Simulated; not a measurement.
A (001) slab of Mo$_{2}$N (I4_1/amd (No. 141)), 7 planes, outer planes Mo2N (top) and Mo2N (bottom), with 21 atoms (Mo14N7) in a surface cell of A = 18.092 Å², as cut from the bulk:

```xyz
21
Lattice="4.2534 0.0000 0.0000 0.0000 4.2534 0.0000 0.0000 0.0000 27.2156" Properties=species:S:1:pos:R:3 pbc="T T T"
Mo    2.1267    2.1267    7.5000
N     2.1267    0.0000    7.5858
Mo    0.0000    0.0000    7.6715
Mo    0.0000    2.1267    9.5074
N     2.1267    2.1267    9.5931
Mo    2.1267    0.0000    9.6789
Mo    0.0000    0.0000   11.5147
N     0.0000    2.1267   11.6005
Mo    2.1267    2.1267   11.6862
Mo    2.1267    0.0000   13.5221
N     0.0000    0.0000   13.6078
Mo    0.0000    2.1267   13.6936
Mo    2.1267    2.1267   15.5294
N     2.1267    0.0000   15.6152
Mo    0.0000    0.0000   15.7009
Mo    0.0000    2.1267   17.5368
N     2.1267    2.1267   17.6225
Mo    2.1267    0.0000   17.7083
Mo    0.0000    0.0000   19.5441
N     0.0000    2.1267   19.6299
Mo    2.1267    2.1267   19.7156
```

Level of theory: DFT PBE, scalar-relativistic, plane waves, PAW. Settings: cutoff 420 eV, Γ-centred mesh 8×8×1 on the computed 21-atom cell, Gaussian smearing of 0.10 eV; no spin polarisation. The cell repeats along c with a dipole correction in the vacuum.

Against the same 21 atoms in the bulk, the slab as cut lies 5.069 eV higher and the relaxed slab 3.829 eV higher.

Task: Work out the surface energy before and after relaxation.

Result: The slab has two faces, so γ = (E_slab − N·E_bulk)/(2A), the mean of both. As cut: 5.069/(2 × 18.092) = 0.1401 eV/Å², and 1 eV/Å² = 16.02 J/m², so γ = 2.24 J/m². Relaxed: 3.829/(2 × 18.092) = 0.1058 eV/Å² = 1.70 J/m². Relaxation recovers 24 % of the cost of cutting.

Task: What is the ideal work of this cut, per area?

Result: Griffith's ideal work is 2γ: 4.49 J/m² if the new faces stay rigid, 3.39 J/m² if they relax. One thickness was run, 7 planes, so γ can still shift with it.

Spin polarisation was left out, and a magnetic state may lie lower.

Cutting Mo2N along (001) is costly, and the relaxed value of 1.70 J/m² fits a metallic nitride in which both Mo–N and Mo–Mo bonding are lost at the new face. In the cut geometry, each outer N loses the Mo beyond it, and only one of the two Mo atoms in the outer plane loses an N neighbour; the other keeps its bond to the N beneath. This uneven loss probably drives a rumpling of the outer plane and stronger back-bonding, which would account for the 24 % recovered, though no relaxed positions are given to confirm it.

A twofold rotation about an in-plane axis maps one face of the cut slab onto the other, so the mean γ as cut is also that of each face. Because every plane has the bulk composition, γ doesn't depend on the nitrogen chemical potential. That would no longer hold for N-rich or Mo-rich terminations, so the result doesn't show which (001) surface is stable under given nitriding conditions.

Wall time of the runs, where recorded: PBE single point (2 runs, 6 to 21 atoms), 9.6 s to 2.6 min each on 2 threads of Arm Neoverse V2; PBE cell relaxation (6 atoms), 4.3 min on one thread of Arm Neoverse V1; PBE relaxation (21 atoms), 14 min on 2 threads of Arm Neoverse V2. Launch command of the longest: `dft run input.yaml --threads 2 --pin off --max-ram 5120MiB --backend cpu --events-out ev --progress --plain --runs-dir out`. The times give a sense of scale, and aren't a controlled comparison. The hosts were shared, so the times are rough. The program was a development build.
